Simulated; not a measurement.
Single points with r2SCAN, PAW, spin-restricted, at the geometries given.

Task: Which of them gave these results: gap on the mesh 1.92 eV, pressure -0.7 GPa, largest force 0.20 eV/Å, largest positive Bader charge +2.21 e?
A.
La (500 eV, 10×10×6 mesh on the cell that ran, as a rule the primitive one, fermi-dirac 0.1 eV)
Space group P6_3/mmc (No. 194). a = 3.834 Å, b = 3.834 Å, c = 6.135 Å, α = 90.00°, β = 90.00°, γ = 120.00°
```
atom  site  symmetry       x       y       z
  La    2c      -6m2  0.3333  0.6667  0.2500
```
B.
PbAu2 (500 eV, 9×9×9 mesh on the cell that ran, as a rule the primitive one, fermi-dirac 0.1 eV)
```
Pb Au
1.0
     0.00000    3.28373    3.28373
     3.28373    0.00000    3.28373
     3.28373    3.28373    0.00000
Pb Au
1 2
Direct
  0.00000 0.00000 0.00000
  0.25000 0.25000 0.25000
  0.75000 0.75000 0.75000
```
C.
Al2HgSe4 (500 eV, 5×5×5 mesh on the cell that ran, as a rule the primitive one, fermi-dirac 0.1 eV)
Space group I-4 (No. 82). a = 5.796 Å, b = 5.796 Å, c = 10.906 Å, α = 90.00°, β = 90.00°, γ = 90.00°
```tsv
atom	site	symmetry	x	y	z
Al	2d	-4..	0.5000	0.0000	0.2500
Hg	2a	-4..	0.0000	0.0000	0.0000
Se	8g	1	0.2250	0.7650	0.3620
Al	2b	-4..	0.5000	0.5000	0.0000
```

Result: C. The others gave PbAu2: no gap, 3.0 GPa; La: no gap, -0.6 GPa.

Origins: PbAu2, a known structure type with other elements, at an estimated volume; Al2HgSe4, a database entry at a rescaled volume; La, a known structure type with other elements, at an estimated volume. Caveats for one or more cells: no spin-orbit coupling, which can shift this gap by tenths of an eV; many states at the Fermi level without spin polarisation, so a magnetic state may lie lower.

Run times: 3 timed runs behind this (inputs of 2 to 7 atoms) needed 15 s to 2 min of wall time each, on one thread (processor not recorded). The program was a development build.
